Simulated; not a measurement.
**ZrS: zone-centre modes at 8 GPa**

Theory: DFT PBEsol, scalar-relativistic, plane waves, PAW. Settings: 420 eV plane-wave cutoff, Γ-centred 14×14×14 mesh, Fermi-Dirac smearing of 0.15 eV. No spin polarisation. Phonons by linear response, acoustic sum rule imposed.

The cell, relaxed at 8 GPa:
```
Zr S
1.0
     0.00000    2.54280    2.54280
     2.54280    0.00000    2.54280
     2.54280    2.54280    0.00000
Zr S
1 1
Direct
  0.00000 0.00000 0.00000
  0.50000 0.50000 0.50000
```

In a metal, frequencies and elastic constants depend on the k mesh and the smearing, soft modes and shear constants most. Other phases may be more stable at this pressure. A semilocal functional can close a gap that the real compound has.

Optical modes at Γ; i marks an imaginary frequency:
```json
{"frequency (cm⁻¹)": "297", "degeneracy": "3"}
```

All 3 optical modes at Γ are real: no displacement of atoms at fixed cell lowers the energy to second order. Strains and modes at other wave vectors aren't tested by this run.

Cost: 1 run of about 0.59 core-minutes, on Arm Neoverse V1 (shared hosts).